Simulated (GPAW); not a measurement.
# HfB2 (P6/mmm) in GPAW: equation of state with r2SCAN+U

Aim: the equation of state of HfB2 with r2SCAN+U.

Program: GPAW 26.7.0. These are calculated values, not measurements. Logs are shortened: lines on timing, memory, paths and dates and some standing lists are left out, and cuts for length are marked. The log counts tension as positive stress, the text compression.

## 1. Starting point

The structure is hexagonal, space group P6/mmm (No. 191). Conventional cell: a = 3.140 Å, b = 3.140 Å, c = 3.480 Å, α = 90.00°, β = 90.00°, γ = 120.00°. Around Hf (site symmetry 6/mmm) lie 12 B at 2.51 Å. Around B (site symmetry -6m2) lie 3 B at 1.81 Å.

## 2. Equation of state, r2SCAN+U

run.py

```python
from ase.eos import EquationOfState
from ase.io import Trajectory, read
from ase.units import GPa
from gpaw import GPAW, PW

atoms = read('HfB2.cif')

traj = Trajectory('eos.traj', 'w')
volumes, energies = [], []
for x in [0.94, 0.96, 0.98, 1.0, 1.02, 1.04, 1.06]:
    a = atoms.copy()
    a.set_cell(atoms.cell * x**(1 / 3), scale_atoms=True)
    calc = GPAW(mode=PW(800),
                xc='MGGA_X_R2SCAN+MGGA_C_R2SCAN',
                kpts={'size': (7, 7, 6), 'gamma': True},
                occupations={'name': 'fermi-dirac', 'width': 0.05},
                setups={'Hf': ':d,5.0'},
                nbands=20,
                convergence={'density': 1e-05, 'energy': 1e-05},
                maxiter=150,
                txt=f'eos-{x:.2f}.txt')
    a.calc = calc
    energies.append(a.get_potential_energy(force_consistent=True))
    volumes.append(a.get_volume())
    p = -a.get_stress()[:3].mean() / GPa
    calc.write(f'eos-{x:.2f}.gpw')
    traj.write(a)
    print(f'{x:.2f} {volumes[-1]:10.4f} A^3 {energies[-1]:14.6f} eV {p:9.3f} GPa', flush=True)

v0, e0, B = EquationOfState(volumes, energies, eos='birchmurnaghan').fit()
print(f'V0 = {v0:.4f} A^3, E0 = {e0:.6f} eV, B0 = {B / GPa:.2f} GPa')
```

HfB2.cif

```cif
data_HfB2
_cell_length_a 3.14000000
_cell_length_b 3.14000000
_cell_length_c 3.48000000
_cell_angle_alpha 90.00000000
_cell_angle_beta 90.00000000
_cell_angle_gamma 120.00000000
_space_group_name_H-M_alt 'P1'
_space_group_name_Hall 'P 1'
_space_group_IT_number 1
loop_
_space_group_symop_operation_xyz
'x,y,z'
loop_
_atom_site_label
_atom_site_type_symbol
_atom_site_symmetry_multiplicity
_atom_site_Wyckoff_symbol
_atom_site_fract_x
_atom_site_fract_y
_atom_site_fract_z
_atom_site_occupancy
Hf1 Hf 1 a 0.0000000000 0.0000000000 0.0000000000 1
B1 B 1 a 0.6666666667 0.3333333333 0.5000000000 1
B2 B 1 a 0.3333333333 0.6666666667 0.5000000000 1
```

Potentials or basis: GPAW PAW data sets (gpaw-data 1.2.1), pw.

Run with:

```sh
> OMP_NUM_THREADS=1 python run.py
```

The program printed:

```text
__  _  _
 | _ |_)|_||  |
 |__||  | ||/\| - 26.7.0

Input parameters:
  mode=PW(ecut=800.0),
  convergence={'density': 1e-05, 'energy': 1e-05},
  kpts=MonkhorstPack(size=(7, 7, 6), gamma=True),
  maxiter=150,
  nbands=20,
  occupations=Occupations(name='fermi-dirac', width=0.05),
  setups={'Hf': ':d,5.0'},
  xc=XC(name='MGGA_X_R2SCAN+MGGA_C_R2SCAN')

Diagonalizing LCAO Hamiltonian
Converting LCAO to pw mode

         B  B

       Hf

Atoms  # Å, Bohr magnetons
|   | symbol |         x |        y |        z |    initial magnetic moments |
|---|--------|-----------|----------|----------|-----------------------------|
| 0 |     Hf |  0.000000 | 0.000000 | 0.000000 | ( 0.0000,  0.0000,  0.0000) |
| 1 |      B |  1.537950 | 0.887936 | 1.704480 | ( 0.0000,  0.0000,  0.0000) |
| 2 |      B | -0.000000 | 1.775872 | 1.704480 | ( 0.0000,  0.0000,  0.0000) |

Unit cell  # Å
| periodic |         x |        y |        z |  lengths |     angles |
|----------|-----------|----------|----------|----------|------------|
|      yes |  3.075900 | 0.000000 | 0.000000 | 3.075900 |  90.000000 |
|      yes | -1.537950 | 2.663808 | 0.000000 | 3.075900 |  90.000000 |
|      yes |  0.000000 | 0.000000 | 3.408960 | 3.408960 | 120.000000 |

Number of symmetries: 24
Symmetry operations  # r_c * U_cc + t_c -> r_c
|    | kind |            matrix            |
|----|------|------------------------------|
|  0 |  σ   |  1, 1, 0,  0,-1, 0,  0, 0, 1 |
|  1 |  C2  |  1, 1, 0,  0,-1, 0,  0, 0,-1 |
|  2 |  C6  |  1, 1, 0, -1, 0, 0,  0, 0, 1 |
|  3 |  S6  |  1, 1, 0, -1, 0, 0,  0, 0,-1 |
|  4 |  E   |  1, 0, 0,  0, 1, 0,  0, 0, 1 |
|  5 |  σ   |  1, 0, 0,  0, 1, 0,  0, 0,-1 |
|  6 |  σ   |  1, 0, 0, -1,-1, 0,  0, 0, 1 |
|  7 |  C2  |  1, 0, 0, -1,-1, 0,  0, 0,-1 |
|  8 |  σ   |  0, 1, 0,  1, 0, 0,  0, 0, 1 |
|  9 |  C2  |  0, 1, 0,  1, 0, 0,  0, 0,-1 |
| 10 |  C3  |  0, 1, 0, -1,-1, 0,  0, 0, 1 |
| 11 |  S3  |  0, 1, 0, -1,-1, 0,  0, 0,-1 |
| 12 |  C6  |  0,-1, 0,  1, 1, 0,  0, 0, 1 |
| 13 |  S6  |  0,-1, 0,  1, 1, 0,  0, 0,-1 |
| 14 |  σ   |  0,-1, 0, -1, 0, 0,  0, 0, 1 |
| 15 |  C2  |  0,-1, 0, -1, 0, 0,  0, 0,-1 |
| 16 |  σ   | -1, 0, 0,  1, 1, 0,  0, 0, 1 |
| 17 |  C2  | -1, 0, 0,  1, 1, 0,  0, 0,-1 |
| 18 |  C2  | -1, 0, 0,  0,-1, 0,  0, 0, 1 |
| 19 |  i   | -1, 0, 0,  0,-1, 0,  0, 0,-1 |
| 20 |  C3  | -1,-1, 0,  1, 0, 0,  0, 0, 1 |
| 21 |  S3  | -1,-1, 0,  1, 0, 0,  0, 0,-1 |
| 22 |  σ   | -1,-1, 0,  0, 1, 0,  0, 0, 1 |
| 23 |  C2  | -1,-1, 0,  0, 1, 0,  0, 0,-1 |

BZ-sampling:
  Number of BZ points: 294
  Number of IBZ points: 32

  Monkhorst-Pack size: [7, 7, 6]
  Monkhorst-Pack shift: [0.0, 0.0, 0.08333333333333333]

K-points  # in reciprocal-cell coordinates
|     |                                coordinates |     weight |
|-----|--------------------------------------------|------------|
|   0 | (  0.00000000,   0.00000000,   0.00000000) | 0.00340136 |
|   1 | (  0.00000000,   0.00000000,   0.16666667) | 0.00680272 |
|   2 | (  0.00000000,   0.00000000,   0.33333333) | 0.00680272 |
|   3 | (  0.00000000,   0.00000000,   0.50000000) | 0.00340136 |
|   4 | (  0.14285714,   0.00000000,   0.00000000) | 0.02040816 |
|   5 | (  0.14285714,   0.00000000,   0.16666667) | 0.04081633 |
|   6 | (  0.14285714,   0.00000000,   0.33333333) | 0.04081633 |
|   7 | (  0.14285714,   0.00000000,   0.50000000) | 0.02040816 |
|   8 | (  0.28571429,  -0.14285714,   0.00000000) | 0.02040816 |
|   9 | (  0.28571429,  -0.14285714,   0.16666667) | 0.04081633 |
| ... |                                            |            |
|  31 | (  0.42857143,   0.42857143,   0.50000000) | 0.02040816 |

Plane wave coefficients: 1448
Cutoff: 800.0 eV

Spin-components: 1 (collinear spins)
Bands:           20
Projectors:      16
Spin-degeneracy: 2
Datatype:        complex128

Parallelization:
  kpt:    1
  domain: 1
  band:   1

Density:
  Valence electrons: 18.0
  Components: 1
  Grid points: [21 21 24]
  Charge: 0.0  # |e|

Potential:
  Grid points: [21 21 24]

species:
  Hf:
    name:    Hafnium
    Z:       72.0
    valence: 12
    core:    60
    charge:  0.0  # [|e|]
    Hubbard: {U: 5.0,  # eV
              l: 2,
              scale: True}
    compensation charges:
      type: gauss
      rc: 0.41  # [Å]
      lmax: 2
    cutoffs:
      filter: 2.36  # [Å]
      core: 4.02  # [Å]
    projectors
    | kind |    occ | energy [eV] | rcut [Å] |
    |------|--------|-------------|----------|
    |   5s |  2.000 |     -66.831 |    1.397 |
    |   6s |  2.000 |      -5.097 |    1.397 |
    |   5p |  6.000 |     -35.599 |    1.307 |
    |   6p |  0.000 |      -1.401 |    1.307 |
    |   5d |  2.000 |      -2.699 |    1.334 |
    |    d |        |      24.513 |    1.334 |

    Using partial waves for Hf as LCAO basis

  B:
    name:    Boron
    Z:       5.0
    valence: 3
    core:    2
    charge:  0.0  # [|e|]
    compensation charges:
      type: gauss
      rc: 0.20  # [Å]
      lmax: 2
    cutoffs:
      filter: 1.14  # [Å]
      core: 1.38  # [Å]
    projectors
    | kind |    occ | energy [eV] | rcut [Å] |
    |------|--------|-------------|----------|
    |   2s |  2.000 |      -9.443 |    0.635 |
    |   2p |  1.000 |      -3.606 |    0.635 |
    |    s |        |      17.768 |    0.635 |
    |    p |        |      23.605 |    0.635 |
    |    d |        |       0.000 |    0.635 |

    Using partial waves for B as LCAO basis

Reference energy: -411225.094410  # eV

eigensolver:
  PPCG
  Converge bands: occupied
  niter=2

density mixing:
  MSR1-Mixer
  Pratt-step length: 0.05
  Maximum mixing coefficient: 0.75
  Old densities: 10
  SVD Regularization: 0.005
  Good broyden scale: 1.0
  Trust region scale: 1.0
  Backstep threshold: 4.0
  History deletion threshold: 6.0
  Fourier metric: weight=20.0, sigma=0.015

occupation numbers:
  Fermi-Dirac:
    width: 0.0500  # eV

poisson solver:
  ecut: 6400.0  # eV

xc functional:
  name: MGGA_X_R2SCAN+MGGA_C_R2SCAN with 2 nearest neighbor stencil

convergence criteria:
- Maximum integral of absolute [dens]ity change: 1e-05 electrons / valence electron
- Maximum [total energy] change in last 3 cyles: 1e-05 eV / valence electron
- Maximum integral of absolute [eigenst]ate change: 4e-08 eV^2 / valence electron
maximum number of iterations: 150

SCF iterations
|iter     | |      energy | eigst |  dens |
|---------|-|-------------|-------|-------|
|iter:   1| |  -37.349367 | +0.08 |       |
|iter:   2| |  -34.481878 | -1.67 | -0.90 |
|iter:   3| |  -33.404379 | -1.53 | -0.96 |
|iter:   4| |  -33.402467 | -2.11 | -1.45 |
|iter:   5| |  -33.422409 | -3.04 | -2.07 |
|iter:   6| |  -33.422727 | -4.92 | -2.95 |
|iter:   7| |  -33.422849 | -5.31 | -3.26 |
|iter:   8| |  -33.422851c| -6.80 | -3.94 |
|iter:   9| |  -33.422851c| -8.03c| -4.61 |
|iter:  10| |  -33.422851c| -7.67c| -5.03c|

Converged in 10 steps
Energy contributions relative to reference atoms: (reference = -411225.094410)

Energy contributions:
  Kinetic:          46.743613
  Coulomb:         -41.140078
  Zero:             -0.402645
  External:          0.000000
  Xc:              -38.622029
  Entropy:          -0.003424
  Spinorbit:         0.000000
  ----------------------------
  Free energy:     -33.424563
  Extrapolated:    -33.422851

dipole moment: (-5.555437, -9.622300, -12.313963)  # |e|*Ang

Fermi level: 14.123
Eigenvalues  # (at kpt = [0.000, 0.000, 0.000])
| band index |      eig [eV] | occ [0-2] |
|------------|---------------|-----------|
|          0 |       -50.476 |     2.000 |
|          1 |       -18.830 |     2.000 |
|          2 |       -18.261 |     2.000 |
|          3 |       -18.261 |     2.000 |
|          4 |        -1.273 |     2.000 |
|          5 |        10.656 |     2.000 |
[... 9 lines left out ...]
|         15 |        19.814 |     0.000 |
|         16 |        22.647 |     0.000 |
|        ... |               |           |
|         19 |        37.002 |     0.000 |

No gap
No difference between direct/indirect transitions

Stress tensor  # eV/Ang^3
|         x |         y |         z |
|-----------|-----------|-----------|
| -0.214991 |  0.000000 |  0.000000 |
|  0.000000 | -0.214991 |  0.000000 |
|  0.000000 |  0.000000 | -0.247299 |

# Writing to eos-0.94.gpw (mode='')
```

Wall time 5.6 min (1 thread of Intel Xeon at 2.60GHz (Ice Lake), shared host); peak memory 0.86 GiB.

What came out:

- Equilibrium volume: 10.53 Å³/atom (rough: see the caveat)
- Bulk modulus at fixed shape and positions: 237 GPa (rough)

Energy against volume, from the lowest point:
```csv
volume (Å³/atom),energy (meV/atom)
9.311,125.51
9.509,85.16
9.707,53.50
9.905,29.84
10.103,13.41
10.301,3.66
10.499,0.00
```

Caveat: the minimum lies near or beyond the end of the volumes run; the cell was scaled at fixed shape and fractional positions, which overstates the stiffness of a crystal with free parameters, most of all of layers and chains; the PAW data sets were made with another functional, which shifts forces and pressure a little; the U is typed as a test and isn't derived for this compound. The run has no spin-orbit coupling, so splittings on Hf are missing.
